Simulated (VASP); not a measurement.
**ThS under changes of volume**

One of the cells (23.389 Å³/atom); the others are scaled copies at fixed shape and fractional positions:

```
CELL_PARAMETERS angstrom
0.00000 2.85982 2.85982
2.85982 0.00000 2.85982
2.85982 2.85982 0.00000
ATOMIC_POSITIONS crystal
Th 0.00000 0.00000 0.00000
S 0.50000 0.50000 0.50000
```

```yaml
Program: VASP 6.6.1
Functional: r2SCAN
Potentials_or_basis: VASP PAW PBE potentials, release 64 (Th, S)
Cutoff: 520 eV
k_mesh: 8 × 8 × 8
Occupations: fermi-dirac, width 0.05 eV
Spin: no spin polarisation
```

```tsv
volume (Å³/atom)	energy over the lowest point (meV/atom)	pressure (GPa)
22.013	37.27	8.8
22.472	?	?
23.389	0.00	0.2
23.848	2.57	-2.1
24.306	11.41	-4.1
```

Question: What does the run at 22.472 Å³/atom give?

Answer: Energy over the lowest point 16.52 meV/atom; pressure 5.7 GPa.

Worked out: A Birch-Murnaghan fit of order 2 (a polynomial in V^(-2/3)) to the other rows has its minimum at 23.44 Å³/atom with B0 = V·E''(V) = 123 GPa. It gives 16.60 meV/atom at 22.472 Å³/atom, against the run's 16.52, and -dE/dV = 5.7 GPa, against 5.7.

Energies are extrapolated to zero smearing.

Caveats: the PAW data sets were made with another functional, which shifts forces and pressure a little.

Time and hardware: 5 timed runs behind this (r2SCAN equation of state; inputs of 2 atoms) took 2.1 to 2.5 min of wall time each (median 2.2 min), on one MPI rank of Intel Xeon Platinum 8259CL (Skylake/Cascade Lake). Launch command: `mpirun -np 1 vasp_std > vasp.out`. The hosts were shared with other jobs, which can slow a run.
